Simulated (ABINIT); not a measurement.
LaP:

```xyz
2
Lattice="0.0000 3.0125 3.0125 3.0125 0.0000 3.0125 3.0125 3.0125 0.0000" Properties=species:S:1:pos:R:3 pbc="T T T"
La    0.0000    0.0000    0.0000
P     3.0125    3.0125    3.0125
```

```yaml
Program: ABINIT 10.8.3 (patched build)
Task: relaxation of cell and atoms
Functional: PBEsol
Potentials_or_basis: PseudoDojo NC SR PBEsol v0.4.1 standard
Cutoff: 1497 eV
k_mesh: 6 × 6 × 6
Occupations: fermi-dirac, width 0.05 eV
Spin: no spin polarisation
```

At the start: pressure -1.7 GPa; volume 27.34 Å³/atom.

Task: How do energy, volume and symmetry change on relaxing?

Result: Over 4 steps the energy falls by 3.5 meV/atom and the volume is 26.71 Å³/atom (-2.3 %); space group Fm-3m (No. 225, to 0.05 Å).

Step by step:
```
step  energy change (eV)  largest force (eV/Å)  pressure (GPa)  volume (Å³)
   1              0.0000                0.0000           -1.73        54.68
   2             -0.0028                0.0000           -1.35        54.39
   3             -0.0069                0.0000            0.03        53.40
   4             -0.0069                0.0000            0.00        53.42
```

Final structure:
```cif
data_structure
_symmetry_space_group_name_H-M 'P 1'
_symmetry_Int_Tables_number 1
_cell_length_a 4.2274
_cell_length_b 4.2274
_cell_length_c 4.2274
_cell_angle_alpha 60.000
_cell_angle_beta 60.000
_cell_angle_gamma 60.000
_cell_volume 53.42
loop_
_atom_site_label
_atom_site_type_symbol
_atom_site_fract_x
_atom_site_fract_y
_atom_site_fract_z
_atom_site_occupancy
La1 La 0.00000 0.00000 0.00000 1
P1 P 0.50000 0.50000 0.50000 1
```

Timing: the PBEsol cell relaxation behind this (2 atoms in its input) needed 11 min on one thread of Arm Neoverse V2. Launch command: `abinit run.abi > log 2>&1`. The host was shared with other jobs, which can slow a run.
